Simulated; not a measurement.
## Random displacements in SiO₂

Theory: DFT LDA, scalar-relativistic, plane waves, PAW. The runs took a 420 eV cutoff, a Γ-centred 8×8×8 mesh and Gaussian smearing (0.05 eV). No spin polarisation. Energies are free energies at this smearing, counted from the undisturbed cell; pressure is positive in compression.

Reference structure (relaxed at this level; this form isn't the usual structure):

```
CELL_PARAMETERS angstrom
-2.46250 2.46250 3.64367
2.46250 -2.46250 3.64367
2.46250 2.46250 -3.64367
ATOMIC_POSITIONS crystal
Si 0.00000 0.00000 0.00000
Si 0.75000 0.25000 0.50000
O 0.97428 0.62500 0.84928
O 0.37500 0.22428 0.34928
O 0.77572 0.12500 0.15072
O 0.87500 0.02572 0.65072
```

The atoms are displaced (Å, in the unstrained cell):

```csv
atom,ux,uy,uz
Si1,-0.243,-0.263,-0.071
Si2,-0.344,-0.114,-0.087
O3,0.288,0.144,-0.047
O4,0.334,0.219,-0.128
O5,-0.128,0.285,0.081
O6,0.092,-0.272,0.251
```

Strain (Voigt, engineering shear): (-0.0026, -0.0006, 0.0094, 0.0263, 0.0341, 0.0259).

Question: What are the energy change, the stress and the forces?

Answer: ΔE = 2320.2 meV/atom; stress (xx, yy, zz, yz, xz, xy; compression positive) (16.70, 75.18, 31.80, -46.68, -0.18, -17.14) GPa; gap on the mesh 2.12 eV.
```
atom Fx (eV/Å) Fy Fz
 Si1       3.42   -1.52    7.89
 Si2      10.98  -38.40   15.02
  O3      -8.12    3.07   -3.74
  O4      -4.28   -1.72    2.82
  O5       1.10   -4.56    2.70
  O6      -3.10   43.13  -24.68
```

Cost: 1 run of about 0.55 core-minutes, on Intel Xeon 6975P-C (Granite Rapids) (shared hosts).